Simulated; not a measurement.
Write the native input for the program that does the following.

| Property | Result |
| --- | --- |
| Task | single point |
| Functional | PBE |
| Potentials or basis | built-in PAW |
| Cutoff | 420 eV (not typed: the program's choice for these potentials) |
| k mesh | 11 × 11 × 11 |
| Occupations | fermi-dirac, width 0.05 eV |
| Spin | no spin polarisation |

CoPtO2:

```
CELL_PARAMETERS angstrom
1.41227 0.81537 5.93939
-1.41227 0.81537 5.93939
0.00000 -1.63075 5.93939
ATOMIC_POSITIONS crystal
Pt 0.00000 0.00000 0.00000
Co 0.50000 0.50000 0.50000
O 0.11224 0.11224 0.11224
O 0.88776 0.88776 0.88776
```

The cell is a database's computed one.

One way to write it, as run:

input.yaml

```yaml
crystal:
  lattice:
    - [1.4122699173, 0.8153744169, 5.9393891094]
    - [-1.4122699173, 0.8153744169, 5.9393891094]
    - [0.0, -1.6307488338, 5.9393891094]
  atoms:
    - { symbol: Pt, position: [0.0, 0.0, 0.0] }
    - { symbol: Co, position: [0.5, 0.5, 0.5] }
    - { symbol: O, position: [0.11224403, 0.11224403, 0.11224403] }
    - { symbol: O, position: [0.88775597, 0.88775597, 0.88775597] }
hamiltonian:
  xc: pbe
  pseudopotentials: { kind: paw }
kpoints:
  mp_grid: { grid: [11, 11, 11] }
scf:
  occupations: { method: fermi_dirac, width: 0.05 }
output:
  forces: true
  stress: true
  eigenvalues: true
  write_density: true
  write_potential: true
  elf: true
  volumetric_format: npy
```

Potentials or basis: built-in PAW.

Run with:

```console
$ dft run input.yaml --threads 2 --pin off --max-ram 5632MiB --backend cpu --events-out ev --progress --plain --runs-dir out
```

It gave:

```yaml
Pressure: 5.9 GPa
Largest_force: 0.096 eV/Å
Band_gap_on_the_k_mesh: none (metal or under the smearing width)
```

Caveat: the pressure holds a Pulay correction of +0.7 GPa for the finite cutoff; an odd number of electrons without spin polarisation forces a metal; a magnetic or distorted state may lie lower; the run has no spin polarisation; semilocal functionals often make such compounds metallic where correlation or magnetic order opens a gap, which also shifts bond lengths.

Wall time 5.6 s on 2 threads of Arm Neoverse V2 (shared host), peak memory 0.43 GiB.
